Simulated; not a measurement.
## Replacing As in EuZn2As2

Level of theory: DFT, PBE, scalar-relativistic, spin polarisation where moments were expected; plane waves to 420 eV with PAW datasets, Gaussian smearing of 0.05 eV.

EuZn2As2 was relaxed to zero pressure in the database cell structure, built from a prototype.

Symmetry: P-3m1, No. 164, trigonal system. The conventional cell has a = 4.252 Å, b = 4.252 Å, c = 7.044 Å, α = 90.00°, β = 90.00°, γ = 120.00°. As (site symmetry 3m) is surrounded by 4 Zn at 2.56 to 2.61 Å. Eu (site symmetry -3m) has 6 As at 3.08 Å as nearest neighbours. Around Zn (site symmetry 3m) lie 4 As at 2.56 to 2.61 Å. Neighbours are those within 15 % of a site's shortest distance, so a longer bond may be listed from one end only.

Results for EuZn2As2: a (Å) 4.252, c (Å) 7.044, V (Å³/atom) 22.06, shortest unlike bond (Å) 2.56, gap (eV) metal, largest moment (μB) 6.77, moments parallel, B0 (GPa) 56, E_f (eV/atom) -0.69.

Task: All As is replaced by P and the cell relaxed again in the same space group. What comes out?

Result: EuZn2P2: a (Å) 4.086, c (Å) 6.863, V (Å³/atom) 19.85, shortest unlike bond (Å) 2.45, gap (eV) metal, largest moment (μB) 6.72, moments parallel, B0 (GPa) 66, E_f (eV/atom) -0.75.

The volume changes by −10.0 %, or −3.5 % in mean length, and the shortest unlike bond by -0.11 Å. The bulk modulus goes from 55.8 to 65.6 GPa, as V^−1.5: with like bonding the larger cell is the softer. The formation energy moves by -0.06 eV/atom, so EuZn2P2 is the more strongly bound against its own elements.

Whether EuZn2As2 and EuZn2P2 form in this structure isn't claimed. The magnetic order is the one that the runs kept or chose among a few; it needn't be the lowest. Without a U the 4f levels of Eu lie too near the Fermi level, which narrows or closes gaps and makes cells with divalent Eu too short. Spin–orbit coupling is left out, which matters for the heaviest elements here. E_f is the formation energy from the elements run alike, at 0 K, without zero-point energy or dispersion between the molecules, chains or layers of the solid elements; it is good to about 0.01 eV/atom as a calculation, less where an element has an open f shell.

All runs used the PAW datasets of the set soft_2.

Timing: 16 of the runs behind this (inputs of 5 atoms) needed 17 to 45 s of wall time each (median 25 s), on 4 threads of AMD EPYC 7R43 (Zen 3) or Arm Neoverse V2. Launch command: `dft run input.yaml --threads 4 --pin off --max-ram 7168MiB --backend cpu --events-out ev --progress --plain --runs-dir out`. The hosts were shared, so the times are rough. The program was a development build.
